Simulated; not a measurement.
HgS under changes of volume

One of the cells (21.736 Å³/atom); the others are scaled copies at fixed shape and fractional positions:

```
Hg S
1.0
     0.00000    2.79076    2.79076
     2.79076    0.00000    2.79076
     2.79076    2.79076    0.00000
Hg S
1 1
Cartesian
  0.0000 0.0000 0.0000
  2.7908 2.7908 2.7908
```

Measurements of this composition are mostly on another form, of space group No. 152.

```yaml
Program: an electronic-structure code
Functional: PBEsol
Potentials_or_basis: all-electron LAPW, scalar-relativistic
Cutoff: 218 eV (chosen from the basis error)
Basis_error_allowed: 0.0005 eV/atom
k_mesh: 8 × 8 × 8
Occupations: fermi-dirac, width 0.05 eV
Spin: no spin polarisation
```

```csv
volume (Å³/atom),energy over the lowest point (meV/atom),pressure (GPa)
20.431,0.00,-0.7
20.866,4.26,-2.3
21.301,12.52,-3.7
21.736,24.27,-4.9
22.170,39.08,-6.0
22.605,56.56,-6.9
23.040,?,?
```

**Question.** What does the run at 23.040 Å³/atom give?

**Answer.** Energy over the lowest point 76.36 meV/atom; pressure -7.7 GPa.

Worked out: A Birch-Murnaghan fit of order 3 (a polynomial in V^(-2/3)) to the other rows has its minimum at 20.24 Å³/atom, just outside them, with B0 = V·E''(V) = 83 GPa and B' = 5.2. It gives 76.39 meV/atom at 23.040 Å³/atom, against the run's 76.36, and -dE/dV = -7.7 GPa, against -7.7.

Energies are extrapolated to zero smearing.

Cost: 7 timed runs behind this (PBEsol single point; inputs of 2 atoms) took 5.8 to 6.5 s of wall time each (median 6.4 s), on one thread of Arm Neoverse V2. Launch command: `dft run input.yaml --threads 1 --pin off --max-ram 3072MiB --backend cpu --events-out ev --progress --plain --runs-dir out`. The hosts were shared, and the program was a development build.
